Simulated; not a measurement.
Input and command of a plane-wave DFT calculation:

```yaml
crystal:
  lattice:
    - [3.2705910857, 0.0, 0.0]
    - [-1.6352955428, 2.8324149656, 0.0]
    - [0.0, 0.0, 5.199766609]
  atoms:
    - { symbol: Ta, position: [0.3333333333, 0.6666666667, 0.2528761935] }
    - { symbol: Ta, position: [0.6666666667, 0.3333333333, 0.7471238065] }
    - { symbol: Si, position: [0.0, 0.0, 0.0] }
basis:
  ecutwfc: 420
kpoints:
  mp_grid: { grid: [6, 6, 4] }
hamiltonian:
  xc: pbesol
scf:
  occupations: { method: gaussian, width: 0.1 }
output:
  forces: true
  stress: true
  eigenvalues: true
```

```bash
dft run input.yaml --threads 2 --pin off --max-ram 5120MiB --backend cpu --events-out ev --progress --plain --runs-dir out
```

Processor: Intel(R) Xeon(R) 6975P-C (Granite Rapids), 2 threads, on a host shared with other jobs.

**Question.** How long does it run, and how much memory does it take?

**Answer.** About 0.52 s on 2 threads of Intel(R) Xeon(R) 6975P-C (Granite Rapids), on a shared host, peak memory 0.35 GiB. It solves 19 bands at 24 k points (the mesh reduced by symmetry) with about 965 plane waves, in 6 SCF iterations.
